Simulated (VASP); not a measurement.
Here is a VASP 6.6.1 calculation.

File INCAR:

```
PREC = Accurate
ENCUT = 520
EDIFF = 1E-7
ISMEAR = 0
SIGMA = 0.05
LREAL = F
LASPH = T
NELM = 100
ALGO = Fast
ISIF = 2
LWAVE = F
LCHARG = F
GGA = PS
NBANDS = 16
```

File KPOINTS:

```
Automatic mesh
0
Gamma
  12 12 6
```

File POSCAR:

```
BP
1.0
    3.1233150173      0.0000000000      0.0000000000
   -1.5616575087      2.7048701490      0.0000000000
    0.0000000000      0.0000000000      5.4595748388
B P
2 2
Direct
    0.6347889644      0.3333333333      0.5004724161
    0.3652110356      0.6666666667      0.0004724161
    0.7003256154      0.3333333333      0.8745275839
    0.2996743846      0.6666666667      0.3745275839
```

Potentials or basis: VASP PAW PBE potentials, release 64 (B, P).

Run with:

```sh
$ cat potpaw_PBE.64/B/POTCAR potpaw_PBE.64/P/POTCAR > POTCAR
$ mpirun -np 1 vasp_std > vasp.out
```

(1) Predict the largest force.

(2) Predict the pressure.

(3) Estimate the band gap on the k mesh.

Answers

(1) 0.667 eV/Å.

(2) 0.7 GPa.

(3) 0.69 eV, indirect (least direct gap 2.07 eV).

Caveat: the PAW data sets were made with another functional, which shifts forces and pressure a little.

The PBEsol single point behind this (4 atoms in its input) took 79 s of wall time on one MPI rank of Intel Xeon 6975P-C (Granite Rapids). The host was shared with other jobs, which can slow a run.
